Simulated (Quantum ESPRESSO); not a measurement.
The system is ZnCdSe2.

```
Cd Se Zn
1.0
     4.15045    0.00000    0.00000
     0.00000    4.15045    0.00000
     0.00000    0.00000    5.96197
Cd Se Zn
1 2 1
Direct
  0.00000 0.00000 0.00000
  0.50000 0.00000 0.27392
  0.00000 0.50000 0.72608
  0.50000 0.50000 0.50000
```

The cell comes from a database or a generator and needn't be the stable form of this composition.

```yaml
Program: Quantum ESPRESSO 7.5
Task: single point
Functional: PBE
Potentials_or_basis: SSSP 1.3 efficiency PBE
Cutoff: 816 eV
Density_cutoff: 6531 eV
k_mesh: 7 × 7 × 5
Occupations: fermi-dirac, width 0.05 eV
Spin: no spin polarisation
```

On this cell: pressure 1.7 GPa; largest force 0.036 eV/Å; band gap on the k mesh 0.77 eV, direct.

The same run follows on a disturbed copy (atoms moved at random, drawn with an rms of 0.05 Å):

```
Cd Se Zn
1.0
     4.15045    0.00000    0.00000
     0.00000    4.15045    0.00000
     0.00000    0.00000    5.96197
Cd Se Zn
1 2 1
Cartesian
  -0.0282 -0.0306 -0.0541
  2.1016 -0.0195 1.6218
  -0.0212 2.0772 4.3145
  2.1115 2.0991 2.9835
```

Problem. What does the disturbed cell give?

Solution. The energy moves by +7.8 meV/atom; pressure 1.9 GPa; largest force 0.421 eV/Å; band gap on the k mesh 0.75 eV, direct.

Forces on the atoms (eV/Å):
```
Cd   0.206  0.162  0.316
Se  -0.289  0.236 -0.115
Se   0.367 -0.207 -0.010
Zn  -0.284 -0.191 -0.191
```

Stress tensor (GPa, compression positive):
```
 1.61 -0.03  0.07
-0.03  2.18  0.01
 0.07  0.01  1.90
```

Run times: of two timed runs behind this (PBE single point; inputs of 4 atoms), the shorter took 3.2 min of wall time and the longer 11 min, on 2 threads of Arm Neoverse V1. Launch command: `OMP_NUM_THREADS=2 pw.x -in pw.in > pw.out`. The hosts were shared, so the times are rough.
